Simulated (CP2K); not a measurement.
This CP2K 2026.2 run on GaN needs a look.

gan_scf.inp

```
&GLOBAL
  PROJECT gan_scf
  RUN_TYPE ENERGY_FORCE
  PRINT_LEVEL LOW
&END GLOBAL
&FORCE_EVAL
  METHOD QS
  STRESS_TENSOR ANALYTICAL
  &DFT
    BASIS_SET_FILE_NAME BASIS_MOLOPT_UZH
    POTENTIAL_FILE_NAME POTENTIAL_UZH
    &MGRID
      CUTOFF 450
      REL_CUTOFF 60
      NGRIDS 4
    &END MGRID
    &QS
      METHOD GPW
      EPS_DEFAULT 1.0E-9
    &END QS
    &KPOINTS
      SCHEME MONKHORST-PACK 11 11 11
      GAMMA_CENTERED T
      SYMMETRY T
      SYMMETRY_BACKEND SPGLIB
    &END KPOINTS
    &SCF
      SCF_GUESS ATOMIC
      EPS_SCF 1.0E-6
      MAX_SCF 3
      ADDED_MOS 10
      CHOLESKY OFF
      EPS_EIGVAL 1.0E-7
      &DIAGONALIZATION ON
        ALGORITHM STANDARD
      &END DIAGONALIZATION
      &MIXING ON
        METHOD BROYDEN_MIXING
        ALPHA 0.4
        BETA 1.5
        NBUFFER 8
      &END MIXING
      &SMEAR ON
        METHOD FERMI_DIRAC
        ELECTRONIC_TEMPERATURE 116.05
      &END SMEAR
    &END SCF
    &XC
      &XC_FUNCTIONAL PBE
      &END XC_FUNCTIONAL
    &END XC
    &PRINT
      &KPOINTS ON
      &END KPOINTS
      &MULLIKEN ON
      &END MULLIKEN
      &MO ON
        ENERGIES T
        OCCUPATION_NUMBERS T
        &EACH
          QS_SCF 0
        &END EACH
        ADD_LAST NUMERIC
      &END MO
    &END PRINT
  &END DFT
  &SUBSYS
    &CELL
      ABC 3.0196782959 3.0196782959 3.0196782959
      ALPHA_BETA_GAMMA 60.0000000005 60.0000000008 60.0000000008
      PERIODIC XYZ
    &END CELL
    &COORD
      SCALED
      Ga  0.0044860000 0.0010480000 -0.0059310000
      N   0.4975860000 0.4901170000 0.5041180000
    &END COORD
    &KIND Ga
      BASIS_SET TZVP-MOLOPT-PBE-GTH-q13
      POTENTIAL GTH-PBE-q13
    &END KIND
    &KIND N
      BASIS_SET TZVP-MOLOPT-PBE-GTH-q5
      POTENTIAL GTH-PBE-q5
    &END KIND
    &PRINT
      &ATOMIC_COORDINATES ON
      &END ATOMIC_COORDINATES
      &CELL ON
      &END CELL
    &END PRINT
  &END SUBSYS
  &PRINT
    &FORCES ON
    &END FORCES
    &STRESS_TENSOR ON
    &END STRESS_TENSOR
  &END PRINT
&END FORCE_EVAL
```

Potentials or basis: POTENTIAL_UZH Ga GTH-PBE-q13, N GTH-PBE-q5; TZVP-MOLOPT-PBE-GTH basis.

Command:

```console
$ OMP_NUM_THREADS=1 cp2k.psmp -i gan_scf.inp -o gan_scf.out
```

gan_scf.out:

```text

 CP2K| version string:                                       CP2K version 2026.2
 CP2K| Input file name                                               gan_scf.inp

 GLOBAL| Force Environment number                                              1
 GLOBAL| Basis set file name                                    BASIS_MOLOPT_UZH
 GLOBAL| Potential file name                                       POTENTIAL_UZH
 GLOBAL| MM Potential file name                                     MM_POTENTIAL
 GLOBAL| Coordinate file name                                      __STD_INPUT__
 GLOBAL| Method name                                                        CP2K
 GLOBAL| Project name                                                    gan_scf
 GLOBAL| Run type                                                   ENERGY_FORCE
 GLOBAL| FFT library                                                       FFTW3
 GLOBAL| Diagonalization library                                       ScaLAPACK
 GLOBAL| Cholesky decomposition library                                ScaLAPACK
 GLOBAL| DGEMM library                                                      BLAS
[... 162 lines left out ...]
  Hartree energy:                                              13.55780458502277
  Exchange-correlation energy:                                -12.82807059318064
  Electronic entropic energy:                                  -0.00000000000000
  Fermi energy:                                                 0.31396488318761

  Total energy:                                               -84.33523273348797
  Total energy (extrapolated to T->0):                        -84.33523273348797

 *******************************************************************************
 *   ___                                                                       *
 *  /   \                                                                      *
 * [ABORT]                                                                     *
 *  \___/     SCF run NOT converged. To continue the calculation regardless,   *
 *    |             please set the keyword IGNORE_CONVERGENCE_FAILURE.         *
 *  O/|                                                                        *
 * /| |                                                                        *
 * / \                                                            qs_scf.F:702 *
 *******************************************************************************

 ===== Routine Calling Stack =====

            4 scf_env_do_scf
            3 qs_energies
            2 qs_forces
            1 CP2K
```

What happened, and what is wrong with the input?

The run did not converge. The input holds a flaw that was put in on purpose: far too few SCF iterations allowed.

Of two timed runs behind this (inputs of 2 atoms; 1 unconverged or failed), the shorter lasted 40 s of wall time and the longer 2.6 min, on one thread of Arm Neoverse V2. The hosts were shared with other jobs.
